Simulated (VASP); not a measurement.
# Assorted systems: effective masses

PBE, effective masses by finite differences, VASP 6.6.1. Cutoff, mesh and other numerical settings are chosen for each system.

| System | Space group |
|---|---|
| C | Fd-3m |
| MgO | Fm-3m |
| Na₂S | Fm-3m |
| PbSe | Fm-3m |
| PbTe | Fm-3m |

Order these by electron density-of-states mass, one valley, the largest first.

## Answer

| System | Space group | Electron density-of-states mass, one valley | Gap between the edges (eV) |
|---|---|---|---|
| C | Fd-3m | 0.515 | 4.13 |
| MgO | Fm-3m | 0.351 | 4.86 |
| Na₂S | Fm-3m | 0.288 | 2.48 |
| PbTe | Fm-3m | 0.144 | 0.74 |
| PbSe | Fm-3m | 0.115 | 0.29 |

Limits: very small steps in k measure the noise of the levels more than their curvature; spin-orbit coupling is left out, which matters most with heavy elements.

## Input for PbSe (Fm-3m)

INCAR.step1:
```
ALGO = Normal
EDIFF = 1E-8
ENCUT = 750
GGA = PE
ISMEAR = 0
KPAR = 2
LASPH = T
LCHARG = F
LREAL = F
LWAVE = T
NBANDS = 17
NELM = 120
PREC = Accurate
SIGMA = 0.02
```

INCAR.step2, as INCAR.step1 but for:
```
+ ISTART = 1
+ LORBIT = 10
```

INCAR.step3, as INCAR.step2 but for:
```
- LWAVE = T
+ LWAVE = F
```

KPOINTS:
```
Automatic mesh
0
Gamma
  11 11 11
  0 0 0
```

KPOINTS_OPT.step1:
```
path GXWKGLUWLK,UX
16
line-mode
reciprocal
 0.0000000000  0.0000000000  0.0000000000  G
 0.5000000000  0.0000000000  0.5000000000  X

 0.5000000000  0.0000000000  0.5000000000  X
 0.5000000000  0.2500000000  0.7500000000  W

 0.5000000000  0.2500000000  0.7500000000  W
 0.3750000000  0.3750000000  0.7500000000  K

 0.3750000000  0.3750000000  0.7500000000  K
[... 10 lines left out ...]

 0.5000000000  0.2500000000  0.7500000000  W
 0.5000000000  0.5000000000  0.5000000000  L

 0.5000000000  0.5000000000  0.5000000000  L
 0.3750000000  0.3750000000  0.7500000000  K

 0.6250000000  0.2500000000  0.6250000000  U
 0.5000000000  0.0000000000  0.5000000000  X
```

KPOINTS_OPT.step2:
```
band edges and their surroundings
46
Reciprocal
  0.5000000000   0.5000000000   0.5000000000 1
  0.5000000000   0.5146135273   0.5146135273 1
  0.5000000000   0.4853864727   0.4853864727 1
  0.5146135273   0.5000000000   0.5146135273 1
  0.4853864727   0.5000000000   0.4853864727 1
  0.5146135273   0.5146135273   0.5000000000 1
  0.4853864727   0.4853864727   0.5000000000 1
[... 34 lines left out ...]
  0.4707729454   0.4853864727   0.4853864727 1
  0.5103333242   0.5103333242   0.5206666485 1
  0.4896666758   0.4896666758   0.4793333515 1
  0.5168742478   0.5168742478   0.5168742478 1
  0.4831257522   0.4831257522   0.4831257522 1
```

KPOINTS_OPT.step3:
```
band edges and their surroundings
46
Reciprocal
  0.5000000000   0.5000000000   0.5000000000 1
  0.5000000000   0.5024355879   0.5024355879 1
  0.5000000000   0.4975644121   0.4975644121 1
  0.5024355879   0.5000000000   0.5024355879 1
  0.4975644121   0.5000000000   0.4975644121 1
  0.5024355879   0.5024355879   0.5000000000 1
  0.4975644121   0.4975644121   0.5000000000 1
[... 34 lines left out ...]
  0.4951288242   0.4975644121   0.4975644121 1
  0.5017222207   0.5017222207   0.5034444414 1
  0.4982777793   0.4982777793   0.4965555586 1
  0.5028123746   0.5028123746   0.5028123746 1
  0.4971876254   0.4971876254   0.4971876254 1
```

POSCAR:
```
PbSe
1.0
    0.0000000000      3.0606500000      3.0606500000
    3.0606500000      0.0000000000      3.0606500000
    3.0606500000      3.0606500000      0.0000000000
Pb Se
1 1
Direct
    0.0000000000      0.0000000000      0.0000000000
    0.5000000000      0.5000000000      0.5000000000
```

Commands (each step's output is kept before the next begins):
```
cat potpaw_PBE.64/Pb_d/POTCAR potpaw_PBE.64/Se/POTCAR > POTCAR
cp INCAR.step1 INCAR
cp KPOINTS_OPT.step1 KPOINTS_OPT
mpirun -np 2 vasp_std > vasp.out
cp INCAR.step2 INCAR
cp KPOINTS_OPT.step2 KPOINTS_OPT
mpirun -np 2 vasp_std > vasp.out
cp INCAR.step3 INCAR
cp KPOINTS_OPT.step3 KPOINTS_OPT
mpirun -np 2 vasp_std > vasp.out
```

Run times: 5 timed runs behind this (inputs of 2 to 3 atoms) took 27 s to 4.6 min of wall time each (median 84 s), on 2 to 4 MPI ranks of various AMD EPYC and Intel Xeon processors. The hosts were shared with other jobs.
